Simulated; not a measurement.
Theory: DFT PBE, scalar-relativistic, plane waves, PAW. Settings: cutoff 420 eV, Γ-centred meshes spaced at most about 0.3 Å⁻¹, and about 0.25 Å⁻¹ or finer for metals (2π included), Gaussian smearing. No spin polarisation in the final relaxations.

All energies are static (0 K, no zero-point motion).

Two relaxed structures of In2Te3:

A.

```cif
data_structure
_symmetry_space_group_name_H-M 'P4/mmm'
_symmetry_Int_Tables_number 123
_cell_length_a 6.1008
_cell_length_b 6.1008
_cell_length_c 9.8517
_cell_angle_alpha 90.000
_cell_angle_beta 90.000
_cell_angle_gamma 90.000
_cell_volume 366.67
loop_
_atom_site_label
_atom_site_type_symbol
_atom_site_symmetry_multiplicity
_atom_site_Wyckoff_symbol
_atom_site_fract_x
_atom_site_fract_y
_atom_site_fract_z
_atom_site_occupancy
In1 In 2 f 0.50000 0.00000 0.00000 1
Te1 Te 2 h 0.50000 0.50000 0.36576 1
Te2 Te 1 c 0.50000 0.50000 0.00000 1
```

B.

```cif
data_structure
_symmetry_space_group_name_H-M 'Imm2'
_symmetry_Int_Tables_number 44
_cell_length_a 4.4598
_cell_length_b 13.4006
_cell_length_c 6.3972
_cell_angle_alpha 90.000
_cell_angle_beta 90.000
_cell_angle_gamma 90.000
_cell_volume 382.32
loop_
_atom_site_label
_atom_site_type_symbol
_atom_site_symmetry_multiplicity
_atom_site_Wyckoff_symbol
_atom_site_fract_x
_atom_site_fract_y
_atom_site_fract_z
_atom_site_occupancy
In1 In 4 d 0.00000 0.16043 0.23948 1
Te1 Te 4 d 0.50000 0.15110 0.52719 1
Te2 Te 2 a 0.00000 0.00000 0.96682 1
```

Question: Which is lower in energy, and by how much?

Answer: B is lower, by 0.79 eV/atom. A has space group P4/mmm (No. 123), 73.3 Å³/atom and no gap on its mesh; B has space group Imm2 (No. 44), 38.2 Å³/atom and a gap of 0.11 eV. Counting Te atoms around In (those within 1.25 times the shortest such distance or 1.15 times the sum of covalent radii), A has In 2 and B has In 4. A holds Te–Te pairs (shortest 2.64 Å); in B the shortest Te–Te distance is 4.05 Å. Origin: A was invented; B is a Materials Project cell, relaxed. The part of the Crystallography Open Database at hand lists In2Te3 in space group No. 216, which no cell shown has.

No dispersion correction is applied, so the spacing and binding between layers, chains or molecules are poorly described (P4/mmm), and this can change margins and order among such cells. These runs have no spin–orbit coupling, which can matter for Te. Kohn–Sham gaps at this level usually fall short of measured ones. The missing spin–orbit coupling can work the other way here. A magnetic state wasn't ruled out in cells without spin, among them P4/mmm. Cells relaxed within their symmetry can be saddle points.

The preference for B is that of a connected tetrahedral semiconductor network over an open, underbonded arrangement, and 0.79 eV/atom is too large a margin for missing dispersion to plausibly overturn. In B, four-coordinate In and the absence of Te–Te bonds fit In(III) and telluride, a closed-shell count consistent with a gap. In A, the 2.64 Å contact is a real Te–Te bond, so tellurium takes up fewer electrons and indium is left formally below the trivalent state. With only two Te neighbours per In and nearly twice the volume per atom, A also forgoes much of the In–Te bonding, and the partly filled states this suggests would account for its missing gap.

B can be read as zinc blende with a third of the cation sites empty in an ordered pattern. The reported cubic symmetry is that expected when such vacancies are disordered, so it doesn't contradict B's local bonding. The gap of 0.11 eV is well below that known for In2Te3, probably mainly through the functional, with vacancy order also contributing. The comparison doesn't establish which vacancy arrangement is most stable.

Of two of the runs behind this (PBE cell relaxation; inputs of 5 atoms), the shorter took 3 min of wall time and the longer 11 min, on one thread of Intel Xeon Platinum 8259CL (Skylake/Cascade Lake). Launch command: `dft run input.yaml --threads 1 --pin off --max-ram 2560MiB --backend cpu --events-out ev --progress --plain --runs-dir out`. The hosts were shared, and the program was a development build.
